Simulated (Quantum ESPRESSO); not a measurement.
# LaS (Fm-3m) in Quantum ESPRESSO: notebook

One crystal, LaS, is run at these levels: PBE; tasks: phonon dispersion, Wannier functions, phonons.

All numbers are computed with Quantum ESPRESSO 7.5; they aren't measurements. Logs are shortened: lines on timing, memory, paths and dates and some standing lists are left out, and cuts for length are marked.

## Step 1: Starting point

It takes space group Fm-3m (No. 225, cubic). Conventional cell: a = 5.854 Å, b = 5.854 Å, c = 5.854 Å, α = 90.00°, β = 90.00°, γ = 90.00°. La (site symmetry m-3m) has 6 S at 2.93 Å as nearest neighbours. S (site symmetry m-3m) is surrounded by 6 La at 2.93 Å.

## Step 2: Phonon dispersion, PBE

pw.in

```
&CONTROL
  calculation = 'scf'
  prefix = 'pwscf'
  outdir = './tmp'
  pseudo_dir = './pseudo'
  tprnfor = .true.
  tstress = .true.
  disk_io = 'low'
/
&SYSTEM
  ibrav = 0
  nat = 2
  ntyp = 2
  ecutwfc = 70
  nbnd = 15
  occupations = 'smearing'
  smearing = 'gaussian'
  degauss = 0.01999163
/
&ELECTRONS
  conv_thr = 4d-10
  electron_maxstep = 120
  mixing_beta = 0.5
/
ATOMIC_SPECIES
La   138.9055 57_La_11_2.5_2.8_pbe_n_v1.0.upf
S     32.0600 16_S_6_1.8_1.9_pbe_n_v1.0.upf
CELL_PARAMETERS angstrom
   0.0000000000    2.9270000000    2.9270000000
   2.9270000000    0.0000000000    2.9270000000
   2.9270000000    2.9270000000    0.0000000000
ATOMIC_POSITIONS crystal
La     0.0000000000    0.0000000000    0.0000000000
S      0.5000000000    0.5000000000    0.5000000000
K_POINTS automatic
6 6 6 0 0 0
```

relax.in

```
&CONTROL
  calculation = 'vc-relax'
  prefix = 'pwscf'
  outdir = './tmp'
  pseudo_dir = './pseudo'
  tprnfor = .true.
  tstress = .true.
  disk_io = 'low'
  nstep = 40
  forc_conv_thr = 0.0001
  etot_conv_thr = 1d-06
/
&SYSTEM
  ibrav = 0
  nat = 2
  ntyp = 2
  ecutwfc = 70
  nbnd = 15
  occupations = 'smearing'
  smearing = 'gaussian'
  degauss = 0.01999163
/
&ELECTRONS
  conv_thr = 4d-10
  electron_maxstep = 120
  mixing_beta = 0.5
/
&IONS
  ion_dynamics = 'bfgs'
/
&CELL
  cell_dynamics = 'bfgs'
  press = 0
  press_conv_thr = 0.2
/
ATOMIC_SPECIES
La   138.9055 57_La_11_2.5_2.8_pbe_n_v1.0.upf
S     32.0600 16_S_6_1.8_1.9_pbe_n_v1.0.upf
CELL_PARAMETERS angstrom
   0.0000000000    2.9270000000    2.9270000000
   2.9270000000    0.0000000000    2.9270000000
   2.9270000000    2.9270000000    0.0000000000
ATOMIC_POSITIONS crystal
La     0.0000000000    0.0000000000    0.0000000000
S      0.5000000000    0.5000000000    0.5000000000
K_POINTS automatic
6 6 6 0 0 0
```

scf2.in

```
&CONTROL
  calculation = 'scf'
  prefix = 'pwscf'
  outdir = './tmp'
  pseudo_dir = './pseudo'
  tprnfor = .true.
  tstress = .true.
  disk_io = 'low'
/
&SYSTEM
  ibrav = 0
  nat = 2
  ntyp = 2
  ecutwfc = 70
  nbnd = 15
  occupations = 'smearing'
  smearing = 'gaussian'
  degauss = 0.01999163
/
&ELECTRONS
  conv_thr = 1d-13
  electron_maxstep = 120
  mixing_beta = 0.5
  startingpot = 'file'
  startingwfc = 'file'
/
ATOMIC_SPECIES
La   138.9055 57_La_11_2.5_2.8_pbe_n_v1.0.upf
S     32.0600 16_S_6_1.8_1.9_pbe_n_v1.0.upf
CELL_PARAMETERS angstrom
   0.0000000000    2.9429597179    2.9429597179
   2.9429597179    0.0000000000    2.9429597179
   2.9429597179    2.9429597179    0.0000000000
ATOMIC_POSITIONS crystal
La     0.0000000000    0.0000000000    0.0000000000
S      0.5000000000    0.5000000000    0.5000000000
K_POINTS automatic
6 6 6 0 0 0
```

ph.in

```
phonon_bands of LaS
&INPUTPH
  prefix = 'pwscf'
  outdir = './tmp'
  tr2_ph = 1d-16
  fildyn = 'dyn'
  niter_ph = 60
  alpha_mix(1) = 0.4
  ldisp = .true.
  nq1 = 2
  nq2 = 2
  nq3 = 2
/
```

q2r.in

```
&INPUT
  fildyn = 'dyn'
  zasr = 'crystal'
  flfrc = 'fc'
/
```

matdyn.in

```
&INPUT
  asr = 'crystal'
  flfrc = 'fc'
  flfrq = 'freq'
  q_in_cryst_coord = .true.
  flvec = ' '
/
80
 0.0000000000  0.0000000000  0.0000000000
 0.0454545455  0.0000000000  0.0454545455
 0.0909090909  0.0000000000  0.0909090909
 0.1363636364  0.0000000000  0.1363636364
 0.1818181818  0.0000000000  0.1818181818
 0.2272727273  0.0000000000  0.2272727273
 0.2727272727  0.0000000000  0.2727272727
 0.3181818182  0.0000000000  0.3181818182
 0.3636363636  0.0000000000  0.3636363636
 0.4090909091  0.0000000000  0.4090909091
 0.4545454545  0.0000000000  0.4545454545
 0.5000000000  0.0000000000  0.5000000000
 0.5000000000  0.0500000000  0.5500000000
 0.5000000000  0.1000000000  0.6000000000
 0.5000000000  0.1500000000  0.6500000000
 0.5000000000  0.2000000000  0.7000000000
 0.5000000000  0.2500000000  0.7500000000
 0.4687500000  0.2812500000  0.7500000000
 0.4375000000  0.3125000000  0.7500000000
 0.4062500000  0.3437500000  0.7500000000
 0.3750000000  0.3750000000  0.7500000000
 0.3461538462  0.3461538462  0.6923076923
 0.3173076923  0.3173076923  0.6346153846
 0.2884615385  0.2884615385  0.5769230769
 0.2596153846  0.2596153846  0.5192307692
 0.2307692308  0.2307692308  0.4615384615
 0.2019230769  0.2019230769  0.4038461538
 0.1730769231  0.1730769231  0.3461538462
 0.1442307692  0.1442307692  0.2884615385
 0.1153846154  0.1153846154  0.2307692308
 0.0865384615  0.0865384615  0.1730769231
 0.0576923077  0.0576923077  0.1153846154
 0.0288461538  0.0288461538  0.0576923077
 0.0000000000  0.0000000000  0.0000000000
 0.0454545455  0.0454545455  0.0454545455
 0.0909090909  0.0909090909  0.0909090909
 0.1363636364  0.1363636364  0.1363636364
 0.1818181818  0.1818181818  0.1818181818
 0.2272727273  0.2272727273  0.2272727273
 0.2727272727  0.2727272727  0.2727272727
 0.3181818182  0.3181818182  0.3181818182
 0.3636363636  0.3636363636  0.3636363636
 0.4090909091  0.4090909091  0.4090909091
 0.4545454545  0.4545454545  0.4545454545
 0.5000000000  0.5000000000  0.5000000000
 0.5178571429  0.4642857143  0.5178571429
 0.5357142857  0.4285714286  0.5357142857
 0.5535714286  0.3928571429  0.5535714286
 0.5714285714  0.3571428571  0.5714285714
 0.5892857143  0.3214285714  0.5892857143
 0.6071428571  0.2857142857  0.6071428571
 0.6250000000  0.2500000000  0.6250000000
 0.5937500000  0.2500000000  0.6562500000
 0.5625000000  0.2500000000  0.6875000000
 0.5312500000  0.2500000000  0.7187500000
 0.5000000000  0.2500000000  0.7500000000
 0.5000000000  0.2750000000  0.7250000000
 0.5000000000  0.3000000000  0.7000000000
 0.5000000000  0.3250000000  0.6750000000
 0.5000000000  0.3500000000  0.6500000000
 0.5000000000  0.3750000000  0.6250000000
 0.5000000000  0.4000000000  0.6000000000
 0.5000000000  0.4250000000  0.5750000000
 0.5000000000  0.4500000000  0.5500000000
 0.5000000000  0.4750000000  0.5250000000
 0.5000000000  0.5000000000  0.5000000000
 0.4861111111  0.4861111111  0.5277777778
 0.4722222222  0.4722222222  0.5555555556
 0.4583333333  0.4583333333  0.5833333333
 0.4444444444  0.4444444444  0.6111111111
 0.4305555556  0.4305555556  0.6388888889
 0.4166666667  0.4166666667  0.6666666667
 0.4027777778  0.4027777778  0.6944444444
 0.3888888889  0.3888888889  0.7222222222
 0.3750000000  0.3750000000  0.7500000000
 0.6250000000  0.2500000000  0.6250000000
 0.5937500000  0.1875000000  0.5937500000
 0.5625000000  0.1250000000  0.5625000000
 0.5312500000  0.0625000000  0.5312500000
 0.5000000000  0.0000000000  0.5000000000
```

matdyn_dos.in

```
&INPUT
  asr = 'crystal'
  flfrc = 'fc'
  dos = .true.
  fldos = 'phdos'
  nk1 = 9
  nk2 = 9
  nk3 = 9
  deltaE = 1
  flvec = ' '
  flfrq = ' '
/
```

Potentials or basis: SPMS 1.0 PBE.

Command:

```bash
> OMP_NUM_THREADS=1 pw.x -in pw.in > pw.out
> OMP_NUM_THREADS=1 pw.x -in relax.in > relax.out
> OMP_NUM_THREADS=1 pw.x -in scf2.in > scf2.out
> OMP_NUM_THREADS=1 ph.x -in ph.in > ph.out
> OMP_NUM_THREADS=1 q2r.x -in q2r.in > q2r.out
> OMP_NUM_THREADS=1 matdyn.x -in matdyn.in > matdyn.out
> OMP_NUM_THREADS=1 matdyn.x -in matdyn_dos.in > matdyn_dos.out
```

pw.out:

```text
This program is part of the open-source Quantum ESPRESSO suite
     for quantum simulation of materials; please cite
[... 9 lines left out ...]
     --------------------
     sticks:   dense  smooth     PW     G-vecs:    dense   smooth      PW
     Sum        1177    1177    349                26717    26717    4279

     Using Slab Decomposition

     bravais-lattice index     =            0
     lattice parameter (alat)  =       7.8223  a.u.
     unit-cell volume          =     338.4502 (a.u.)^3
     number of atoms/cell      =            2
     number of atomic types    =            2
     number of electrons       =        17.00
     number of Kohn-Sham states=           15
     kinetic-energy cutoff     =      70.0000  Ry
     charge density cutoff     =     280.0000  Ry
     scf convergence threshold =      4.0E-10
     mixing beta               =       0.5000
     number of iterations used =            8  plain     mixing
     Exchange-correlation= PBE
                           (   1   4   3   4   0   0   0)

     celldm(1)=   7.822338  celldm(2)=   0.000000  celldm(3)=   0.000000
     celldm(4)=   0.000000  celldm(5)=   0.000000  celldm(6)=   0.000000

     crystal axes: (cart. coord. in units of alat)
               a(1) = (   0.000000   0.707107   0.707107 )
               a(2) = (   0.707107   0.000000   0.707107 )
               a(3) = (   0.707107   0.707107   0.000000 )

     reciprocal axes: (cart. coord. in units 2 pi/alat)
               b(1) = ( -0.707107  0.707107  0.707107 )
               b(2) = (  0.707107 -0.707107  0.707107 )
               b(3) = (  0.707107  0.707107 -0.707107 )

     PseudoPot. # 1 for La read from file:
     57_La_11_2.5_2.8_pbe_n_v1.0.upf
     Pseudo is Norm-conserving + core correction, Zval = 11.0
     Generated using ONCVPSP code by D. R. Hamann
     Using radial grid of 1816 points,  8 beta functions with:
                l(1) =   0
                l(2) =   0
                l(3) =   1
                l(4) =   1
                l(5) =   2
                l(6) =   2
                l(7) =   3
                l(8) =   3

     PseudoPot. # 2 for S  read from file:
     16_S_6_1.8_1.9_pbe_n_v1.0.upf
     Pseudo is Norm-conserving + core correction, Zval =  6.0
     Generated using ONCVPSP code by D. R. Hamann
     Using radial grid of 1148 points,  6 beta functions with:
                l(1) =   0
                l(2) =   0
                l(3) =   1
                l(4) =   1
                l(5) =   2
                l(6) =   2

     atomic species   valence    mass     pseudopotential
     La               11.00   138.90550     La( 1.00)
     S                 6.00    32.06000     S ( 1.00)

     48 Sym. Ops., with inversion, found

   Cartesian axes

     site n.     atom                  positions (alat units)
         1        La     tau(   1) = (   0.0000000   0.0000000   0.0000000  )
         2        S      tau(   2) = (   0.7071068   0.7071068   0.7071068  )

     number of k points=    16  Gaussian smearing, width (Ry)=  0.0200
                       cart. coord. in units 2pi/alat
        k(    1) = (   0.0000000   0.0000000   0.0000000), wk =   0.0092593
        k(    2) = (   0.1178511   0.1178511  -0.1178511), wk =   0.0740741
        k(    3) = (   0.2357023   0.2357023  -0.2357023), wk =   0.0740741
        k(    4) = (  -0.3535534  -0.3535534   0.3535534), wk =   0.0370370
        k(    5) = (   0.2357023   0.0000000  -0.0000000), wk =   0.0555556
        k(    6) = (   0.3535534   0.1178511  -0.1178511), wk =   0.2222222
[... 8 lines left out ...]
        k(   15) = (  -0.1178511  -0.3535534   0.5892557), wk =   0.2222222
        k(   16) = (  -0.7071068   0.2357023   0.0000000), wk =   0.1111111

     Dense  grid:    26717 G-vectors     FFT dimensions: (  45,  45,  45)

     Initial potential from superposition of free atoms

     starting charge      16.9911, renormalised to      17.0000
     Starting wfcs are   14 randomized atomic wfcs +    1 random wfcs

     Self-consistent Calculation

     iteration #  1     ecut=    70.00 Ry     beta= 0.50
     Davidson diagonalization with overlap
     ethr =  1.00E-02,  avg # of iterations =  9.9

     Threshold (ethr) on eigenvalues was too large:
     Diagonalizing with lowered threshold

     Davidson diagonalization with overlap
     ethr =  3.19E-04,  avg # of iterations = 10.2

     total energy              =     -93.05717360 Ry
     estimated scf accuracy    <       0.04696894 Ry
[... 12 lines left out ...]
     total energy              =     -93.07050185 Ry
     estimated scf accuracy    <       0.00081618 Ry

     iteration #  4     ecut=    70.00 Ry     beta= 0.50
     Davidson diagonalization with overlap
     c_bands:  1 eigenvalues not converged
     c_bands:  1 eigenvalues not converged
     ethr =  4.80E-06,  avg # of iterations =  8.6

     total energy              =     -93.07064294 Ry
     estimated scf accuracy    <       0.00009719 Ry

     iteration #  5     ecut=    70.00 Ry     beta= 0.50
     Davidson diagonalization with overlap
     c_bands:  1 eigenvalues not converged
     ethr =  5.72E-07,  avg # of iterations =  6.9

     total energy              =     -93.07067250 Ry
     estimated scf accuracy    <       0.00000821 Ry

     iteration #  6     ecut=    70.00 Ry     beta= 0.50
     Davidson diagonalization with overlap
     ethr =  4.83E-08,  avg # of iterations =  4.8
[... 25 lines left out ...]
     iteration # 10     ecut=    70.00 Ry     beta= 0.50
     Davidson diagonalization with overlap
     ethr =  4.93E-12,  avg # of iterations =  2.7

     End of self-consistent calculation

          k = 0.0000 0.0000 0.0000 (  3383 PWs)   bands (ev):

   -21.3455  -4.8377  -4.8377  -4.8377  -2.1822   8.4814   8.4814   8.4814
    11.9661  11.9661  11.9661  12.8771  12.9315  12.9315  13.2794

          k = 0.1179 0.1179-0.1179 (  3353 PWs)   bands (ev):

   -21.3266  -5.2351  -4.8521  -4.8521  -1.7193   7.6723   7.9908   7.9908
    11.8731  12.3162  12.3162  13.2138  13.2205  13.2205  13.6694

          k = 0.2357 0.2357-0.2357 (  3356 PWs)   bands (ev):

   -21.2884  -5.8217  -4.8803  -4.8803  -0.9848   6.4841   7.2815   7.2815
    12.2527  12.8873  12.8873  13.3374  13.3374  13.4284  13.5506

          k =-0.3536-0.3536 0.3536 (  3354 PWs)   bands (ev):

   -21.2691  -6.0614  -4.8942  -4.8942  -0.6590   5.9848   6.9993   6.9993
    12.7184  13.0431  13.3585  13.4698  14.5478  14.9805  14.9805

          k = 0.2357 0.0000-0.0000 (  3339 PWs)   bands (ev):

   -21.3205  -5.2135  -4.9073  -4.9073  -1.6951   7.1483   8.3454   8.3454
    11.1726  12.7050  12.7050  13.0382  13.1036  13.2204  13.6552

          k = 0.3536 0.1179-0.1179 (  3366 PWs)   bands (ev):

   -21.2890  -5.6078  -4.9559  -4.9484  -1.3177   6.7071   7.7521   7.9045
    11.2230  13.0004  13.0589  13.2340  13.2503  13.3963  13.5574

          k =-0.2357-0.4714 0.4714 (  3335 PWs)   bands (ev):
[... 6 lines left out ...]
   -21.2697  -5.8502  -5.0667  -4.8958  -0.9704   6.3603   7.0909   7.6527
    12.3887  12.8917  12.9808  13.2544  13.3561  13.4524  13.5107

          k = 0.0000-0.2357 0.2357 (  3377 PWs)   bands (ev):

   -21.3014  -5.5372  -4.9873  -4.8462  -1.3104   6.8383   7.3673   8.1266
    11.8636  12.4584  12.9931  13.1182  13.3420  13.3668  13.5255

          k = 0.4714 0.0000-0.0000 (  3347 PWs)   bands (ev):

   -21.2709  -5.5224  -5.0440  -5.0440  -1.6907   7.1131   8.3397   8.3397
    10.2501  13.1620  13.1747  13.2299  13.2299  13.4107  13.7725

          k =-0.1179-0.5893 0.5893 (  3349 PWs)   bands (ev):
[... 6 lines left out ...]
   -21.2516  -5.6390  -5.3357  -4.9861  -1.3065   6.8712   7.4160   7.9261
    11.9988  12.8365  13.0549  13.2547  13.3355  13.4563  13.4958

          k =-0.7071 0.0000 0.0000 (  3306 PWs)   bands (ev):

   -21.2465  -5.5287  -5.1112  -5.1112  -2.0668   8.0482   8.4243   8.4243
     9.9014  13.2098  13.2190  13.3285  13.3285  13.7988  13.7988

          k =-0.2357-0.4714 0.7071 (  3360 PWs)   bands (ev):
[... 6 lines left out ...]
   -21.2516  -5.6746  -5.2232  -5.0655  -1.3028   6.8223   7.6314   7.7447
    12.2932  12.4059  13.1979  13.2486  13.3393  13.4552  13.4762

          k =-0.7071 0.2357 0.0000 (  3332 PWs)   bands (ev):

   -21.2459  -5.4285  -5.2860  -5.2199  -1.6464   7.3349   7.9806   8.0676
    11.1717  12.8709  13.2426  13.3002  13.3246  13.4473  13.4959

     the Fermi energy is    11.7848 ev

!    total energy              =     -93.07067574 Ry
     estimated scf accuracy    <          1.5E-10 Ry
     smearing contrib. (-TS)   =      -0.00193470 Ry
     internal energy E=F+TS    =     -93.06874104 Ry

     The total energy is F=E-TS. E is the sum of the following terms:
     one-electron contribution =      -0.93854594 Ry
     hartree contribution      =       9.14938140 Ry
     xc contribution           =     -23.20757973 Ry
     ewald contribution        =     -78.07199678 Ry

     convergence has been achieved in  10 iterations

     Forces acting on atoms (cartesian axes, Ry/au):

     atom    1 type  1   force =     0.00000000    0.00000000   -0.00000000
     atom    2 type  2   force =     0.00000000    0.00000000    0.00000000

     Total force =     0.000000     Total SCF correction =     0.000000

     Computing stress (Cartesian axis) and pressure

          total   stress  (Ry/bohr**3)                   (kbar)     P=       13.49
   0.00009172   0.00000000   0.00000000           13.49        0.00        0.00
   0.00000000   0.00009172  -0.00000000            0.00       13.49       -0.00
   0.00000000  -0.00000000   0.00009172            0.00       -0.00       13.49

=------------------------------------------------------------------------------=
   JOB DONE.
=------------------------------------------------------------------------------=
```

It took 26 min on 1 thread of Arm Neoverse V1, shared host; peak memory 0.09 GiB.

What came out:

```yaml
Free_energy: -1266.2945 eV
Relaxed_volume: 25.49 Å³/atom
Relaxed_cell: a = 4.162 Å, b = 4.162 Å, c = 4.162 Å, α = 60.00°, β = 60.00°, γ = 60.00°
Space_group_after_relaxing_to_0.05_Å: Fm-3m (No. 225)
Pressure_after_relaxing: 0.0 GPa
Band_gap_on_the_k_mesh: none (metal or under the smearing width)
Highest_phonon_frequency: 254 cm⁻¹
Zero-point_energy: 0.031 eV/atom
```

The path:
| step | energy change (eV) | largest force (eV/Å) | pressure (GPa) | volume (Å³) |
| --- | --- | --- | --- | --- |
| 1 | 0.0000 | 0.0000 | 1.35 | 50.15 |
| 2 | -0.0023 | 0.0000 | 0.77 | 50.50 |
| 3 | -0.0034 | 0.0000 | 0.15 | 50.88 |
| 4 | -0.0034 | 0.0000 | 0.00 | 50.98 |
| 5 | -0.0034 | 0.0000 | 0.00 | 50.98 |

Final structure:
```
La S
1.0
     0.00000    2.94296    2.94296
     2.94296    0.00000    2.94296
     2.94296    2.94296    0.00000
La S
1 1
Direct
  0.00000 0.00000 0.00000
  0.50000 0.50000 0.50000
```

Phonon frequencies in cm⁻¹ (negative: imaginary):
```tsv
q point	frequencies
(0.000, 0.000, 0.000)	0 0 0 253 253 253
(0.318, 0.000, 0.318)	71 71 114 234 247 247
(0.500, 0.150, 0.650)	87 94 105 234 243 243
(0.346, 0.346, 0.692)	89 105 106 234 241 247
(0.144, 0.144, 0.288)	50 80 82 243 249 253
(0.091, 0.091, 0.091)	30 30 32 252 252 253
(0.409, 0.409, 0.409)	102 102 104 240 240 254
(0.589, 0.321, 0.589)	93 104 105 235 241 247
(0.500, 0.275, 0.725)	90 90 114 231 244 245
(0.500, 0.450, 0.550)	105 105 108 238 240 253
(0.431, 0.431, 0.639)	97 106 107 236 241 249
(0.562, 0.125, 0.562)	89 90 96 238 240 241
```

Phonon frequencies at the corners of the path (cm⁻¹, interpolated; i marks imaginary ones):
```
point              frequencies
    Γ        0 0 0 253 253 253
    X     85 85 98 239 239 240
    W    90 90 114 231 244 244
    K   92 100 101 236 241 245
    L  106 106 107 239 239 254
    U   92 100 101 236 241 245
```

Phonon states per cell in windows of 20 cm⁻¹ (negative: imaginary):
| from (cm⁻¹) | total | La | S |
| --- | --- | --- | --- |
| 0 | 0.00 | 0.00 | 0.00 |
| 20 | 0.03 | 0.02 | 0.00 |
| 40 | 0.12 | 0.10 | 0.02 |
| 60 | 0.38 | 0.33 | 0.05 |
| 80 | 1.25 | 1.14 | 0.11 |
| 100 | 1.22 | 1.18 | 0.03 |
| 120 | 0.00 | 0.00 | 0.00 |
| 140 | 0.00 | 0.00 | 0.00 |
| 160 | 0.00 | 0.00 | 0.00 |
| 180 | 0.00 | 0.00 | 0.00 |
| 200 | 0.00 | 0.00 | 0.00 |
| 220 | 0.86 | 0.03 | 0.83 |
| 240 | 2.09 | 0.17 | 1.92 |

Harmonic thermodynamics per atom at this volume (zero-point energy 31.1 meV, Debye temperature from the second moment 341 K):
| T (K) | free energy (meV) | entropy (k_B) | heat capacity Cv (k_B) |
| --- | --- | --- | --- |
| 50 | 30.5 | 0.46 | 0.94 |
| 100 | 26.5 | 1.43 | 1.89 |
| 200 | 6.8 | 3.02 | 2.62 |
| 298.15 | -23.6 | 4.11 | 2.81 |
| 500 | -109.1 | 5.60 | 2.93 |
| 800 | -273.1 | 6.99 | 2.97 |

Caveat: the k mesh is coarse; the mesh is thin for the phonons of a metal; the q mesh is small, so phonon branches between its points and thermal values are rough.

[end of part 1 of 2]
